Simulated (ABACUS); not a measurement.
The system is TiPbO3.

```
Pb Ti O
1.0
     3.96905    0.00000    0.00000
     0.00000    3.96905    0.00000
     0.00000    0.00000    3.96905
Pb Ti O
1 1 3
Direct
  0.00000 0.00000 0.00000
  0.50000 0.50000 0.50000
  0.00000 0.50000 0.50000
  0.50000 0.50000 0.00000
  0.50000 0.00000 0.50000
```

Measurements of this composition are mostly on another form, of space group No. 99.

* Program: ABACUS 3.10.1
* Task: single point
* Functional: PBE
* Potentials or basis: PseudoDojo NC SR 0.4.1 PBE standard
* Cutoff: 1361 eV
* Density cutoff: 5442 eV
* Basis: DZP LCAO (the cutoffs set its grid)
* k mesh: 7 × 7 × 7
* Occupations: fermi-dirac, width 0.05 eV
* Spin: no spin polarisation

On this cell: pressure 0.9 GPa; largest force zero by symmetry; band gap on the k mesh 1.82 eV, indirect (least direct gap 1.84 eV).

The same run follows on a disturbed copy (atoms moved at random, drawn with an rms of 0.05 Å):

```
Pb Ti O
1.0
     3.96905    0.00000    0.00000
     0.00000    3.96905    0.00000
     0.00000    0.00000    3.96905
Pb Ti O
1 1 3
Cartesian
  0.0297 -0.0261 -0.0189
  2.0002 1.9998 2.0428
  -0.0168 2.0081 2.0002
  1.9948 1.9656 -0.0405
  2.0020 -0.0070 2.0060
```

Problem. What does the disturbed cell give?

Solution. The energy moves by +4.1 meV/atom; pressure 1.8 GPa; largest force 0.464 eV/Å; band gap on the k mesh 1.87 eV, indirect (least direct gap 1.89 eV).

Forces in eV/Å, atoms in the order of the input:
```
Pb  -0.046  0.075  0.117
Ti   0.098 -0.051 -0.060
O    0.260 -0.103 -0.238
O   -0.142  0.048  0.440
O   -0.170  0.031 -0.258
```

Stress tensor (GPa, compression positive):
```
 1.55 -0.05 -0.10
-0.05  1.51  0.07
-0.10  0.07  2.48
```

Caveats: the atomic orbitals were generated for these runs and aren't a published set; spin-orbit coupling is left out, which as a rule narrows the gap of such compounds by several tenths of an eV; an odd mesh through Γ misses points on the zone boundary, where band edges often lie; the basis of atomic orbitals isn't converged, which shifts pressures, moduli and gaps.

Of two timed runs behind this (PBE single point; inputs of 5 atoms), the shorter took 9.2 s of wall time and the longer 18 s, on 4 MPI ranks of Intel Xeon Platinum 8488C (Sapphire Rapids). Launch command: `OMP_NUM_THREADS=1 mpirun -np 4 abacus > log`. The hosts were shared with other jobs.
